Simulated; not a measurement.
## How much do the gradients of H₂SeO₄ depend on the method?

Cell: a computed structure from the Materials Project (it need not be an observed phase), atoms as given.

```cif
data_H2SeO4
_symmetry_space_group_name_H-M 'P2_12_12_1'
_symmetry_Int_Tables_number 19
_cell_length_a 4.5883
_cell_length_b 8.1535
_cell_length_c 8.4104
_cell_angle_alpha 90.000
_cell_angle_beta 90.000
_cell_angle_gamma 90.000
loop_
_atom_site_label
_atom_site_type_symbol
_atom_site_symmetry_multiplicity
_atom_site_Wyckoff_symbol
_atom_site_fract_x
_atom_site_fract_y
_atom_site_fract_z
H1 H 4 a 0.1908 0.2745 0.2948
H5 H 4 a 0.7348 0.5427 0.4941
Se Se 4 a 0.1821 0.5404 0.3782
O13 O 4 a 0.8404 0.1407 0.6730
O16 O 4 a 0.9675 0.1279 0.2742
O19 O 4 a 0.5544 0.1397 0.0364
O23 O 4 a 0.5757 0.5198 0.0124
```

One atom of each set is listed.

First run. Method: Kohn–Sham DFT, PBE, plane waves and PAW, scalar-relativistic, 420 eV cutoff, Γ-centred 5×3×3 k-points, Fermi–Dirac smearing 0.02 eV.

```
site  V_zz (10²¹ V/m²)     η
  H1              2.66  0.16
  H5              2.41  0.16
  Se             -7.83  0.62
 O13             15.94  0.87
 O16             18.24  0.14
 O19             18.33  0.14
 O23             15.93  0.82
```

Second run. The same atoms and settings, except that the functional is r2SCAN and the cutoff is 500 eV.

(1) Given the first result, estimate the second.

## Answers

(1) 

| site | V_zz | η | change of V_zz |
| --- | --- | --- | --- |
| H1 | 2.56 | 0.17 | -0.10 |
| H5 | 2.30 | 0.17 | -0.11 |
| Se | -8.60 | 0.63 | -0.77 |
| O13 | 16.44 | 0.87 | +0.50 |
| O16 | 18.82 | 0.14 | +0.58 |
| O19 | 18.92 | 0.13 | +0.59 |
| O23 | 16.48 | 0.81 | +0.55 |

The largest change of V_zz is on Se, from -7.83 to -8.60. In per cent, |V_zz| changes by -4 on H, +10 on Se, +3 on O (all sites that start above 0.5).

For the first run: At this cell the principal stresses reach 5 GPa in size with PBE, which can matter for small gradients. The largest force is 0.5 eV/Å, so the atoms aren't at the calculated equilibrium and relaxing them would move these values.
For the second run: The largest force is 0.4 eV/Å, so the atoms aren't at the calculated equilibrium and relaxing them would move these values.

Run times: of two timed runs behind this (inputs of 28 atoms), the shorter took 61 s of wall time and the longer 1.8 min, on one thread of Intel Xeon Platinum 8488C (Sapphire Rapids). Launch command: `dft run input.yaml --threads 1 --pin off --max-ram 2560MiB --backend cpu --events-out ev --progress --plain --runs-dir out`. The hosts were shared, and the program was a development build.
